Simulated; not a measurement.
# RhTe2 (Te2Rh-type): one cell under locks on the spin

Aim: hold or release the moments of RhTe2 (Te2Rh-type) in several ways at one fixed cell, and compare the energies. Cell and atoms stay fixed.

The COD entry's cell or inner coordinates are ideal or old and differ from later refinements, so a difference from it is no clean test against experiment.

Method: DFT PBEsol+U (U_eff = 4 eV on Rh d), plane waves, PAW.

## (1) The system as given

It takes space group P-3m1 (No. 164, trigonal). The conventional cell has a = 3.920 Å, b = 3.920 Å, c = 5.410 Å, α = 90.00°, β = 90.00°, γ = 120.00°. Te (site symmetry 3m) is surrounded by 3 Rh at 2.64 Å. Rh (site symmetry -3m) is surrounded by 6 Te at 2.64 Å.

Structure file:

```cif
data_structure
_symmetry_space_group_name_H-M 'P 1'
_symmetry_Int_Tables_number 1
_cell_length_a 3.9200
_cell_length_b 3.9200
_cell_length_c 5.4100
_cell_angle_alpha 90.000
_cell_angle_beta 90.000
_cell_angle_gamma 120.000
_cell_volume 71.99
loop_
_atom_site_label
_atom_site_type_symbol
_atom_site_fract_x
_atom_site_fract_y
_atom_site_fract_z
_atom_site_occupancy
Te1 Te 0.33333 0.66667 0.25000 1
Te2 Te 0.66667 0.33333 0.75000 1
Rh1 Rh 0.00000 0.00000 0.00000 1
```

The runs: ferromagnetic start, free, symmetry kept, no search; ferromagnetic start, free, natural orbitals of the symmetric run filled by rank; total moment held at first, then free, 2.50 μB per cell; total moment locked, 5.00 μB per cell; total moment locked, 1.25 μB per cell.

## (2) Ferromagnetic start, free, symmetry kept, no search

File input.yaml:

```yaml
crystal:
  lattice:
    - [3.91999974, 0.0, 0.0]
    - [-1.95999987, 3.39481935, 0.0]
    - [0.0, 0.0, 5.40999939]
  atoms:
    - { symbol: Te, position: [0.3333333333, 0.6666666667, 0.25] }
    - { symbol: Te, position: [0.6666666667, 0.3333333333, 0.75] }
    - { symbol: Rh, position: [0.0, 0.0, 0.0], spin: 5.0 }
basis:
  ecutwfc: 420
  ecutrho_ratio: 4
kpoints:
  mp_grid: { grid: [6, 6, 4] }
hamiltonian:
  xc: pbesol
  hubbard: { sites: [{ site: 2, l: d, u_eff: 4.0 }] }
scf:
  occupations: { method: gaussian, width: 0.05 }
  lower_state_search: "off"
  max_iter: 150
output:
  forces: true
  stress: true
  eigenvalues: true
  populations: true
  hubbard: { sites: [{ site: 2, l: d }] }
magnetization:
  spin_polarized: true
```

On the command line:

```sh
$ dft run input.yaml --threads 2 --pin off --max-ram 3072MiB --backend cpu --events-out ev --progress --plain --runs-dir out
```

Log, shortened:

```text
Warning: RAYON_NUM_THREADS=2 ignored (pool sized by the plan → 2); use --threads N
Te: projections on atomic orbitals take those of the free atom [Kr] 4d10 5s2 5p4, of charge +0.00 (hamiltonian.pseudopotentials.projection_atoms); the dataset's partial waves leave at most 7.8e-6 of an orbital's norm unspanned inside its sphere
Rh: projections on atomic orbitals take those of the free atom [Ar 3d10] 4s2 4p6 4d8 5s1, of charge +0.00 (hamiltonian.pseudopotentials.projection_atoms); the dataset's partial waves leave at most 8.9e-6 of an orbital's norm unspanned inside its sphere
[...]
Pseudopotentials: kind: paw
Pseudopotential: Te, paw, valence charge 16, recommended cutoff 420 eV (normal), Te.paw
Pseudopotential: Rh, paw, valence charge 17, recommended cutoff 420 eV (normal), Rh.paw
Functional definition: PBEsol
[...]
Crystal: 3 atoms, lattice volume = 71.995 Å³
Basis set: ecut = 420 eV, 1399 PW (Γ), exchange–correlation on 54×54×80 points (8 copies of the dense FFT grid, shifted against one another)
Bands: 33, of which v1, the nominal top of the filled ones, is band 25 counted from 1 (24 counted from 0)
Symmetry: 12 space group operations
Space group: P-3m1 (ITA 164), of the structure as read, at distance tolerance 4.2e-5 Å
Magnetic group: BNS 164.85 (UNI 1315), of the structure as read, at distance tolerance 4.2e-5 Å
k-points: 24 of 144
[...]
Starting moments: Σ|m| = 5 μB on 1 of 3 sites
[...]
WARN: the starting moments were not kept: the SCF closed with an absolute magnetisation of 1.1e-5 μB, where they sum to 5 μB in size (1 site). That is at most 0.1 of that sum. Measured as dr2_m measures the in/out step, that magnetisation stands 1.4e-11 eV from none, at or under the [...]
SCF converged after 18 iterations
Magnetization: -0.0000 μB (24.5000 up, 24.5000 down)
Absolute magnetization: 0.0000 μB (∫|ρ↑−ρ↓|, with the PAW one-centre terms)
Spin contamination: 0.0000 ħ² per cell (⟨S²⟩ above its minimum at these occupations)
Per-site moments (μB) at R_I (Å): [(-1.375409019521812e-6, 1.087576294341348), (-1.3754090192695756e-6, 1.087576294341348), (-1.7697884613591673e-6, 1.087576294341348)]
Free energy (F): -20140.717657 eV
[...]
E sigma→0 (E₀):  -20140.715688 eV
Entropy (-TS):   -0.003937 eV (-1.312 meV/atom)
Fermi energy:    12.430185 eV
[...]
--- Forces (eV/Å), atoms counted from 1 ---
  atom   1  Te    -0.00000000    -0.00000000    -0.03172005
  atom   2  Te     0.00000000     0.00000000     0.03172005
  atom   3  Rh    -0.00000000     0.00000000     0.00000000
[...]
--- Stress (GPa, compression-positive) ---
       -0.911683      -0.000000      -0.000000
       -0.000000      -0.911683      -0.000000
       -0.000000      -0.000000      -2.015872
  P = ⅓ Tr σ = -1.2797 GPa (-12.797 kbar)
--- Band table (eV; the first three rows and the last of 48) ---
[...]
Occupation matrices written to <dir>
--- Löwdin populations: 3 sites ---
  site symbol       q [e]    m [muB]
     0     Te     15.8257    -0.0000
     1     Te     15.8257    -0.0000
     2     Rh     17.1425    -0.0000
  spilling = 0.004207 (of n_electrons = 49.000000)
--- Occupation matrices: 1 shell (run DFT+U table (all-electron-ortho-atomic); ε = 8.38e-4) ---
  Rh2 d_4D: site group D3d (-3m)
  Rh2 d_4D up     Tr n = 4.2625  λ = 0.686 0.686 0.960 0.965 0.965  [2× xz 0.32 Eg(1.00) | z2 1.00 A1g(1.00) | 2× x2-y2 0.32 Eg(1.00)]
  Rh2 d_4D dn     Tr n = 4.2625  λ = 0.686 0.686 0.960 0.965 0.965  [2× xz 0.32 Eg(1.00) | z2 1.00 A1g(1.00) | 2× x2-y2 0.32 Eg(1.00)]
  Tr n, λ and their labels are of the run-group-symmetrised matrices; stabiliser: 24 of 24 elements of G0×{1,Θ} (closed), max defect 3.4e-6 at τ = 1.8e-4
```

Run time: 7.9 s. Hardware: 2 threads of Arm Neoverse V1, shared host; peak memory 0.45 GiB.

End state: no gap, pressure -1.3 GPa, no moment over 0.05 μB in any sphere, largest force component 0.03 eV/Å, 12 symmetry operations imposed.

The shells' filling, with natural orbitals sorted by occupation:

| shell | channel | electrons | over 0.8 | 0.2 to 0.8 | under 0.2 |
| --- | --- | --- | --- | --- | --- |
| Rh 4d (atom 3) | up | 4.26 | 3 | 2 | 0 |
| Rh 4d (atom 3) | down | 4.26 | 3 | 2 | 0 |

## (3) Ferromagnetic start, free, natural orbitals of the symmetric run filled by rank

input.yaml, as its differences from that of step 2:

```diff
@@ -16,3 +16,21 @@
   xc: pbesol
-  hubbard: { sites: [{ site: 2, l: d, u_eff: 4.0 }] }
+  hubbard:
+    sites:
+      - { site: 2, l: d, u_eff: 4.0, starting_ns: [{ spin: up, occupation_matrix: s2up }, { spin: down, occupation_matrix: s2down }] }
+    occupation_matrices:
+      s2up:
+        matrix:
+          - [0.97, 0.0, 0.0, 0.0, 0.0]
+          - [0.0, 0.97, 0.0, 0.0, 0.0]
+          - [0.0, 0.0, 0.97, 0.0, 0.0]
+          - [0.0, 0.0, 0.0, 0.97, 0.0]
+          - [0.0, 0.0, 0.0, 0.0, 0.97]
+      s2down:
+        matrix:
+          - [0.02, 0.0, 0.0, 0.0, 0.0]
+          - [0.0, 0.02, 0.0, 0.0, 0.0]
+          - [0.0, 0.0, 0.02, 0.0, 0.0]
+          - [0.0, 0.0, 0.0, 0.02, 0.0]
+          - [0.0, 0.0, 0.0, 0.0, 0.02]
+    ns_hold: { iters: 10 }
 scf:
@@ -27,2 +45,6 @@
   hubbard: { sites: [{ site: 2, l: d }] }
+  write_density: true
+  write_potential: true
+  elf: true
+  volumetric_format: npy
 magnetization:
```

At this filling each channel is wholly full or empty, so no choice of orbitals remains. The typed matrices put 0.97 on the chosen orbitals and 0.02 on the others, and are held for 10 cycles.

On the command line:

```sh
$ dft run input.yaml --threads 2 --pin off --max-ram 3072MiB --backend cpu --events-out ev --progress --plain --runs-dir out
```

Log, shortened:

```text
Warning: RAYON_NUM_THREADS=2 ignored (pool sized by the plan → 2); use --threads N
Te: projections on atomic orbitals take those of the free atom [Kr] 4d10 5s2 5p4, of charge +0.00 (hamiltonian.pseudopotentials.projection_atoms); the dataset's partial waves leave at most 7.8e-6 of an orbital's norm unspanned inside its sphere
Rh: projections on atomic orbitals take those of the free atom [Ar 3d10] 4s2 4p6 4d8 5s1, of charge +0.00 (hamiltonian.pseudopotentials.projection_atoms); the dataset's partial waves leave at most 8.9e-6 of an orbital's norm unspanned inside its sphere
[...]
Pseudopotentials: kind: paw
Pseudopotential: Te, paw, valence charge 16, recommended cutoff 420 eV (normal), Te.paw
Pseudopotential: Rh, paw, valence charge 17, recommended cutoff 420 eV (normal), Rh.paw
Functional definition: PBEsol
[...]
Crystal: 3 atoms, lattice volume = 71.995 Å³
Basis set: ecut = 420 eV, 1399 PW (Γ), exchange–correlation on 54×54×80 points (8 copies of the dense FFT grid, shifted against one another)
[...]
WARN: the starting moments were not kept: the SCF closed with an absolute magnetisation of 1.1e-5 μB, where they sum to 5 μB in size (1 site). That is at most 0.1 of that sum. Measured as dr2_m measures the in/out step, that magnetisation stands 8.7e-12 eV from none, at or under the [...]
       -0.000000       0.000000      -2.015784
  P = ⅓ Tr σ = -1.2797 GPa (-12.797 kbar)
--- Band table (eV; the first three rows and the last of 48) ---
[...]
Occupation matrices written to <dir>
--- Löwdin populations: 3 sites ---
  site symbol       q [e]    m [muB]
     0     Te     15.8257    -0.0000
     1     Te     15.8257    -0.0000
     2     Rh     17.1425     0.0000
  spilling = 0.004207 (of n_electrons = 49.000000)
--- Occupation matrices: 1 shell (run DFT+U table (all-electron-ortho-atomic); ε = 1.34e-4) ---
  Rh2 d_4D: site group D3d (-3m)
  Rh2 d_4D up     Tr n = 4.2625  λ = 0.686 0.686 0.960 0.965 0.965  [2× xz 0.32 Eg(1.00) | z2 1.00 A1g(1.00) | 2× x2-y2 0.32 Eg(1.00)]
  Rh2 d_4D dn     Tr n = 4.2625  λ = 0.686 0.686 0.960 0.965 0.965  [2× xz 0.32 Eg(1.00) | z2 1.00 A1g(1.00) | 2× x2-y2 0.32 Eg(1.00)]
  specified occupation → Rh2 d_4D up: matrix, ‖Δ‖_F = 0.4012, Tr Δ = +0.5875, displaced = 0.2937, d_λ = 0.4012; orbital distance = 0.0000
  specified occupation → Rh2 d_4D dn: matrix, ‖Δ‖_F = 1.8861, Tr Δ = -4.1625, displaced = 2.0813, d_λ = 1.8861; orbital distance = 0.0000
  Tr n, λ and their labels are of the run-group-symmetrised matrices; stabiliser: 24 of 24 elements of G0×{1,Θ} (closed), max defect 2.0e-6 at τ = 2.8e-5
```

Run time: 12 s. Hardware: 2 threads of Arm Neoverse V1, shared host; peak memory 0.45 GiB.

Result: no gap, pressure -1.3 GPa, no moment over 0.05 μB in any sphere, largest force component 0.03 eV/Å, 12 symmetry operations imposed. The program reports that the typed filling wasn't kept.

How the shells are filled (orbitals counted by the eigenvalues of the occupation matrices):

| shell | channel | electrons | over 0.8 | 0.2 to 0.8 | under 0.2 |
| --- | --- | --- | --- | --- | --- |
| Rh 4d (atom 3) | up | 4.26 | 3 | 2 | 0 |
| Rh 4d (atom 3) | down | 4.26 | 3 | 2 | 0 |

Density in a lattice plane of the grid's cell (edges 3.92 and 5.41 Å, at 0.000 of the third edge), which holds Rh.

Ten even steps from '0' (0.02 e/Å³) to '9' (15.16 e/Å³):
```
864200000000000246
432100000000000123
110000000000000001
000000000000000000
000000000000000000
000000000000000000
000000000000000000
000000000000000000
000000000000000000
000000000000000000
000000000000000000
000000000000000000
000000000000000000
000000000000000000
000000000000000000
000000000000000000
110000000000000001
432100000000000123
864200000000000246
985210000000001258
```
Columns run along the first of these edges and rows up along the second, over one cell in 18 and 20 even steps from the bottom left corner. Atoms in the plane (fractional): Rh at (0.00, 0.00).

ELF in the same plane.

Ten even steps from '0' (0.01) to '9' (0.78):
```
998743333333334789
987433445454433478
764334566566543346
433345666666654333
222346666666664322
222345666666654322
111234667776643211
000123456665432100
000011233433211000
000001122222110000
000011233433211000
000123456665432100
111234667776643211
222345666666654322
222346666666664322
433345666666654333
764334566566543346
987433445454433478
998743333333334789
999853222222235899
```
Columns run along the first of these edges and rows up along the second, over one cell in 18 and 20 even steps from the bottom left corner. Atoms in the plane (fractional): Rh at (0.00, 0.00).

Both are smooth fields of the valence electrons: close to the nuclei they are not physical.

The highest ELF values outside the cores: 0.69 beside Te, off the lines to its neighbours, 1.4 Å from Te; 0.59 on the Te–Rh line, 1.1 Å from Te.

ELF in the plane through atom 1 (Te) and two of its nearest Rh neighbours, 7.2 Å on a side, that atom in the middle and its first bond to the right.

Ten even steps from '0' (0.02) to '9' (0.78):
```
7666554333223323466667774
6423456435777633665324677
4000157437999733762000467
5100257436999733752000467
6534566435776533555334665
7776664323323332355667763
4555421135666653234444332
2222100256655555433344432
6665311366410146634799962
7888732476302026733899962
6778852477510146633799863
6667852267765667533444432
6667741136777664223334443
6677520001233321124676665
4544311012333210136653345
2322222357788741156620004
3333323577778873257620104
3334323676667884247753246
3333323566667774126877666
```
Atoms in the plane (Å from the middle): Te (2.4, 2.6), Te (2.9, -2.6), Te (0.0, 0.0), Rh (2.6, 0.0), Te (-2.9, 2.6), Rh (-0.3, 2.6).

## (4) Total moment held at first, then free, 2.50 μB per cell

File input.yaml:

```yaml
crystal:
  lattice:
    - [3.91999974, 0.0, 0.0]
    - [-1.95999987, 3.39481935, 0.0]
    - [0.0, 0.0, 5.40999939]
  atoms:
    - { symbol: Te, position: [0.3333333333, 0.6666666667, 0.25] }
    - { symbol: Te, position: [0.6666666667, 0.3333333333, 0.75] }
    - { symbol: Rh, position: [0.0, 0.0, 0.0], spin: 2.5 }
basis:
  ecutwfc: 420
  ecutrho_ratio: 4
kpoints:
  mp_grid: { grid: [6, 6, 4] }
hamiltonian:
  xc: pbesol
  hubbard: { sites: [{ site: 2, l: d, u_eff: 4.0 }] }
scf:
  occupations: { method: gaussian, width: 0.05 }
  lower_state_search: "off"
  max_iter: 150
output:
  forces: true
  stress: true
  eigenvalues: true
  populations: true
  hubbard: { sites: [{ site: 2, l: d }] }
magnetization:
  spin_polarized: true
  initial_magnetization: 2.5
  spin_locking: { lock_magnetization: soft, n_iters: 6 }
```

The lock is temporary (n_iters 6) and is released on the way.

On the command line:

```sh
$ dft run input.yaml --threads 2 --pin off --max-ram 3072MiB --backend cpu --events-out ev --progress --plain --runs-dir out
```

Log, shortened:

```text
Warning: output.stress: scf.convergence.dr2_threshold = 1e-7 eV (the SCF's general default) is looser than the 3e-10 eV advised for a printed stress (1e-10 eV for each atom of the cell: 3). What an SCF threshold leaves in a stress goes as its square root, and in the free energy as the [...]
Warning: RAYON_NUM_THREADS=2 ignored (pool sized by the plan → 2); use --threads N
Te: projections on atomic orbitals take those of the free atom [Kr] 4d10 5s2 5p4, of charge +0.00 (hamiltonian.pseudopotentials.projection_atoms); the dataset's partial waves leave at most 7.8e-6 of an orbital's norm unspanned inside its sphere
Rh: projections on atomic orbitals take those of the free atom [Ar 3d10] 4s2 4p6 4d8 5s1, of charge +0.00 (hamiltonian.pseudopotentials.projection_atoms); the dataset's partial waves leave at most 8.9e-6 of an orbital's norm unspanned inside its sphere
[...]
Pseudopotentials: kind: paw
Pseudopotential: Te, paw, valence charge 16, recommended cutoff 420 eV (normal), Te.paw
Pseudopotential: Rh, paw, valence charge 17, recommended cutoff 420 eV (normal), Rh.paw
Functional definition: PBEsol
[...]
Crystal: 3 atoms, lattice volume = 71.995 Å³
[...]
WARN: the starting moments were not kept: the SCF closed with an absolute magnetisation of 1.1e-5 μB, where they sum to 2.5 μB in size (1 site). That is at most 0.1 of that sum. Measured as dr2_m measures the in/out step, that magnetisation stands 1.0e-11 eV from none, at or under the [...]
Entropy (-TS):   -0.003937 eV (-1.312 meV/atom)
Fermi energy:    12.430194 eV
[...]
--- Forces (eV/Å), atoms counted from 1 ---
  atom   1  Te    -0.00000000    -0.00000000    -0.03172985
  atom   2  Te     0.00000000     0.00000000     0.03172985
  atom   3  Rh    -0.00000000    -0.00000000     0.00000000
[...]
--- Stress (GPa, compression-positive) ---
       -0.911406      -0.000000      -0.000000
       -0.000000      -0.911406      -0.000000
       -0.000000       0.000000      -2.015495
  P = ⅓ Tr σ = -1.2794 GPa (-12.794 kbar)
--- Band table (eV; the first three rows and the last of 48) ---
[...]
Occupation matrices written to <dir>
--- Löwdin populations: 3 sites ---
  site symbol       q [e]    m [muB]
     0     Te     15.8257     0.0000
     1     Te     15.8257     0.0000
     2     Rh     17.1425    -0.0000
  spilling = 0.004207 (of n_electrons = 49.000000)
--- Occupation matrices: 1 shell (run DFT+U table (all-electron-ortho-atomic); ε = 2.13e-4) ---
  Rh2 d_4D: site group D3d (-3m)
  Rh2 d_4D up     Tr n = 4.2625  λ = 0.686 0.686 0.960 0.965 0.965  [2× xz 0.32 Eg(1.00) | z2 1.00 A1g(1.00) | 2× x2-y2 0.32 Eg(1.00)]
  Rh2 d_4D dn     Tr n = 4.2625  λ = 0.686 0.686 0.960 0.965 0.965  [2× xz 0.32 Eg(1.00) | z2 1.00 A1g(1.00) | 2× x2-y2 0.32 Eg(1.00)]
  Tr n, λ and their labels are of the run-group-symmetrised matrices; stabiliser: 24 of 24 elements of G0×{1,Θ} (closed), max defect 2.3e-6 at τ = 4.5e-5
```

Wall time 8.4 s (2 threads of Arm Neoverse V1, shared host); peak memory 0.45 GiB.

End state: no gap, pressure -1.3 GPa, no moment over 0.05 μB in any sphere, largest force component 0.03 eV/Å, 12 symmetry operations imposed.

The shells' filling, with natural orbitals sorted by occupation:

| shell | channel | electrons | over 0.8 | 0.2 to 0.8 | under 0.2 |
| --- | --- | --- | --- | --- | --- |
| Rh 4d (atom 3) | up | 4.26 | 3 | 2 | 0 |
| Rh 4d (atom 3) | down | 4.26 | 3 | 2 | 0 |

(Continued in part 2 of 2.)
